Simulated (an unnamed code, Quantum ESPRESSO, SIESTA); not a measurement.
**LaSb: programs and potentials compared**

```xyz
2
Lattice="0.0000 3.2450 3.2450 3.2450 0.0000 3.2450 3.2450 3.2450 0.0000" Properties=species:S:1:pos:R:3 pbc="T T T"
La    0.0000    0.0000    0.0000
Sb    3.2450    3.2450    3.2450
```

Alike in all runs: task band structure; functional PBEsol; k mesh 7 × 7 × 7; occupations fermi-dirac, width 0.05 eV; no spin polarisation; no spin-orbit coupling. Pressure is positive in compression and, in plane waves, holds the error of the finite cutoff, which the unnamed code's Pulay term estimates and takes out.

```
                                                                                      program and potentials  plane-wave cutoff (eV)         notes  pressure (GPa)
                                                                  unnamed, PAW datasets made for the crystal                     260             -           -0.92
SIESTA, files PseudoDojo sr-pbesol-0.4.1-standard, DZP (energy shift 0.003 Ry; two zetas on semicore shells)                       -  atomic basis           -0.25
                                                             unnamed, all-electron LAPW, scalar-relativistic                       -             -           -0.92
                                                                           Quantum ESPRESSO, GBRV 1.5 PBEsol                     612             -           -1.04
```

The pressure spans -1.04 (Quantum ESPRESSO, GBRV 1.5 PBEsol) to -0.25 GPa (SIESTA, files PseudoDojo sr-pbesol-0.4.1-standard, DZP (energy shift 0.003 Ry; two zetas on semicore shells)), with all-electron results at -0.92. Rows in atomic bases carry the error of their basis and grid, which can be large.

The functional is the same throughout but for its coding, so the spread measures potentials, basis and numerics; runs on potential files found faulty are left out.

Wall time of the runs with 2 atoms in the input: PBEsol band structure in the unnamed code (2 runs), 4.5 to 19 s each on 2 threads. The times give a sense of scale. The hosts were shared with other jobs. The unnamed code was a development build. The version of Quantum ESPRESSO was 7.5.
